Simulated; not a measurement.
# LuBi$_{2}$IO$_{4}$: settings compared

The input file (plane waves):

```yaml
crystal:
  lattice:
    - [3.85822, 0.0, 0.0]
    - [0.0, 3.85822, 0.0]
    - [0.0, 0.0, 9.511781]
  atoms:
    - { symbol: Bi, position: [0.5, 0.5, 0.7428] }
    - { symbol: Bi, position: [0.5, 0.5, 0.2572] }
    - { symbol: I, position: [0.0, 0.0, 0.5] }
    - { symbol: O, position: [0.5, 0.0, 0.86] }
    - { symbol: O, position: [0.0, 0.5, 0.86] }
    - { symbol: O, position: [0.5, 0.0, 0.14] }
    - { symbol: O, position: [0.0, 0.5, 0.14] }
    - { symbol: Lu, position: [0.0, 0.0, 0.0] }
  symmetry: { tolerance: 0.0003 }
kpoints:
  mp_grid: { grid: [5, 5, 2], shift: [0, 0, 0] }
magnetization:
  spin_polarized: false
scf:
  occupations: { method: fermi_dirac }
hamiltonian:
  pseudopotentials: { kind: paw }
  xc: pbe
basis:
  ecutwfc: 420
output:
  forces: true
  stress: true
  eigenvalues: true
relax:
  max_steps: 40
  cell: {}
```

The command:

```bash
dft run input.yaml --threads 1 --pin off --max-ram 2560MiB --backend cpu --events-out ev --progress --plain --runs-dir out
```

Origin of the cell: a database entry, scaled a little.

The smearing width isn't typed, so it takes its default of 0.1 eV.

Output of this run (shortened):

```
Pseudopotentials: kind: paw
Pseudopotential: Bi, paw, valence charge 15, recommended cutoff 420 eV (normal), Bi.paw
Pseudopotential: I, paw, valence charge 17, recommended cutoff 420 eV (normal), I.paw
Pseudopotential: O, paw, valence charge 6, recommended cutoff 420 eV (normal), O.paw
Pseudopotential: Lu, paw, valence charge 25, recommended cutoff 420 eV (normal), Lu.paw
Functional definition: PBE
  exchange = pbe_x(kappa = kappa, mu = beta*pi^2/3)
  correlation = pbe_c(beta = beta)
Crystal: 8 atoms, lattice volume = 141.591 Å³
Basis set: ecut = 420 eV, 2791 PW (Γ), exchange–correlation on 54×54×128 points (8 copies of the dense FFT grid, shifted against one another)
Bands: 58, of which v1, the nominal top of the filled ones, is band 48 counted from 1 (47 counted from 0)
Symmetry: 16 space group operations
[… 10 lines left out …]
Initial density: superposition of atomic densities (neutral atoms: chi_scale 0, normalization atom), corrected by the library's trained network
Functional: x = pbe(κ = 0.804, μ = 0.219515), c = pbe(β = 0.066725)
SCF iter   1: F=—  HF=-49313.147149 eV  Δρ=1.26e-3  dr2=1.39e-3  defer=2
SCF iter   2: F=—  HF=-49313.144465 eV  Δρ=6.90e-4  dr2=4.42e-4  defer=2
SCF iter   3: F=—  HF=-49313.144815 eV  Δρ=3.35e-4  dr2=1.54e-4  defer=2
SCF iter   4: F=—  HF=-49313.144869 eV  Δρ=1.02e-4  dr2=1.53e-5  defer=2
SCF iter   5: F=—  HF=-49313.144841 eV  Δρ=5.84e-5  dr2=5.23e-6  defer=2
SCF iter   6: F=—  HF=-49313.144843 eV  Δρ=2.77e-5  dr2=1.27e-6  defer=2
SCF iter   7: F=-49313.144843 eV  HF=-49313.144843 eV  Δρ=7.43e-6  dr2=8.46e-8
relax step   1: F+E_penalty+E_count = -49313.144843 eV  Δ(F+E_penalty+E_count) = +0.000e0 eV  max|allowed force component| = 3.726e-1 eV/Å  Δτ_max = 0.0000 Å  P = +4.962 GPa  Ω = 141.591 Å³ […]
relax step   2: F+E_penalty+E_count = -49313.204978 eV  Δ(F+E_penalty+E_count) = -6.013e-2 eV  max|allowed force component| = 3.811e-2 eV/Å  Δτ_max = 0.0391 Å  P = -1.533 GPa  Ω = 151.379 Å³ […]
relax step   3: F+E_penalty+E_count = -49313.222732 eV  Δ(F+E_penalty+E_count) = -1.775e-2 eV  max|allowed force component| = 9.382e-2 eV/Å  Δτ_max = 0.0168 Å  P = -0.223 GPa  Ω = 148.966 Å³ […]
relax step   4: F+E_penalty+E_count = -49313.224432 eV  Δ(F+E_penalty+E_count) = -1.700e-3 eV  max|allowed force component| = 2.451e-2 eV/Å  Δτ_max = 0.0085 Å  P = +0.136 GPa  Ω = 148.701 Å³ […]
relax step   5: F+E_penalty+E_count = -49313.224377 eV  Δ(F+E_penalty+E_count) = +5.542e-5 eV  max|allowed force component| = 2.142e-3 eV/Å  Δτ_max = 0.0024 Å  P = -0.006 GPa  Ω = 148.847 Å³ […]
relax step   6: F+E_penalty+E_count = -49313.245895 eV  Δ(F+E_penalty+E_count) = -2.152e-2 eV  max|allowed force component| = 2.549e-3 eV/Å  Δτ_max = 0.0000 Å  P = +0.207 GPa  Ω = 148.847 Å³  stress off target by 2.40e-1 GPa […]
relax step   7: F+E_penalty+E_count = -49313.245228 eV  Δ(F+E_penalty+E_count) = +6.677e-4 eV  max|allowed force component| = 1.748e-3 eV/Å  Δτ_max = 0.0043 Å  P = +0.016 GPa  Ω = 149.312 Å³ […]
relax step   8: F+E_penalty+E_count = -49313.246278 eV  Δ(F+E_penalty+E_count) = -1.050e-3 eV  max|allowed force component| = 1.692e-3 eV/Å  Δτ_max = 0.0000 Å  P = +0.021 GPa  Ω = 149.312 Å³  stress off target by 4.75e-2 GPa […]
SCF 8 converged in 7 iterations: F = -49313.246278 eV  dr2 = 2.98e-11
basis re-selected at this cell: Δ(F+E_penalty+E_count) = -1.050e-3 eV, ΔP = +0.005 GPa vs the last step (what re-selecting the basis moved, of the pressure what is left beyond the Pulay corre […]
SCF converged after 7 iterations
Free energy (F): -49313.246278 eV
Harris-Foulkes:  -49313.246278 eV  (|F-HF|=8.00e-11)
Internal energy: -49313.246106 eV  (E = F + TS)
E sigma→0 (E₀):  -49313.246192 eV
Entropy (-TS):   -0.000172 eV (-0.022 meV/atom)
Fermi energy:    10.610404 eV
--- Per-component energies (eV) ---
  E_band       = -509.721833
  E_kinetic    = 1908.594466
  E_local      = -15406.085061  (includes V_loc(G=0)·N_el)
  E_nonlocal   = 1807.023168
  E_hartree    = 6507.373394
  E_xc         = -946.023352
  E_vxc        = -1054.441584  (∫ρ·V_xc dr)
  E_paw        = -34149.613276  (= ΣΔE_a)
  E_vpaw       = -779.568821  (= ΣTr[D̂ρ^β])
  E_aug_tail   = 0.008944  (compensation charges beyond the density's cutoff)
  E_ewald      = -9034.524389
  E_smearing   = -0.000172  (= −TS)
  Σ components = -49313.246278   (vs F -49313.246278, Δ=0.00e0)
--- Forces (eV/Å), atoms counted from 1 ---
  atom   1  Bi    -0.000000     0.000000     0.000805
  atom   2  Bi     0.000000     0.000000    -0.000805
  atom   3  I     -0.000000     0.000000     0.000000
  atom   4  O      0.000000     0.000000     0.001692
  atom   5  O     -0.000000     0.000000     0.001692
  atom   6  O     -0.000000     0.000000    -0.001692
  atom   7  O      0.000000     0.000000    -0.001692
  atom   8  Lu     0.000000    -0.000000     0.000000
  max |Σ_I F_I| component: 0.0 eV/Å
--- Stress (GPa, compression-positive) ---
        0.007055       0.000000       0.000000
        0.000000       0.007055       0.000000
        0.000000       0.000000       0.047513
  P = ⅓ Tr σ = 0.0205 GPa (0.205 kbar)
--- Relaxed structure (6 steps of the walk, 6 accepted, 2 SCFs on fresh bases) ---
  F+E_penalty+E_count = -49313.246278 eV   max|allowed force component| = 1.692e-3 eV/Å   (the final SCF, on the basis selected at the relaxed cell)
  cell:  # Å, volume = 149.3121 Å³
    - [3.916711, 0.0, 0.0]
    - [0.0, 3.916711, 0.0]
    - [0.0, 0.0, 9.733118]
  atoms:
    - { symbol: Bi, position: [0.5, 0.5, 0.746278] }
    - { symbol: Bi, position: [0.5, 0.5, 0.253722] }
    - { symbol: I, position: [0.0, 0.0, 0.500000] }
    - { symbol: O, position: [0.5, 0.0, 0.861370] }
    - { symbol: O, position: [0.0, 0.5, 0.861370] }
    - { symbol: O, position: [0.5, 0.0, 0.138630] }
    - { symbol: O, position: [0.0, 0.5, 0.138630] }
    - { symbol: Lu, position: [0.0, 0.0, 0.0] }
```

The same input was run again with these changes:

1. `basis.ecutrho_ratio` default → 9
2. `scf.occupations.method` fermi_dirac → tetrahedron_uncorrected; `basis.ecutwfc` 420 → "36.7 Ry"
3. `basis.ecutwfc` 420 → "200 eV"
4. `crystal.atoms[0].symbol` Bi → bi; `scf.max_iter` default → 60

```csv
run,end,SCF iterations,volume (Å³/atom),max force component (eV/Å),moment (μB),ΔE(σ→0) (meV/atom)
base,converged,55,18.66,0.002,–,0
1,converged,54,18.66,0.002,–,0.00
2,converged,41,18.67,0.002,–,-3.36
3,relaxation steps ran out,251,–,–,–,–
4,input refused,0,–,–,–,–
```

Energies are compared only where functional, datasets, charge and starting cell are the same.

Caveats of the base run: no spin-orbit coupling, though heavy elements are present; the relaxation held the start's symmetry, so the end may be a saddle point.

Run 2: forces and stress under tetrahedra may miss the slope of the energy.

Time of the base run: 67 s on 1 thread of Intel(R) Xeon(R) Platinum 8488C (Sapphire Rapids) (shared host), peak memory 0.55 GiB, from the program's own first density.
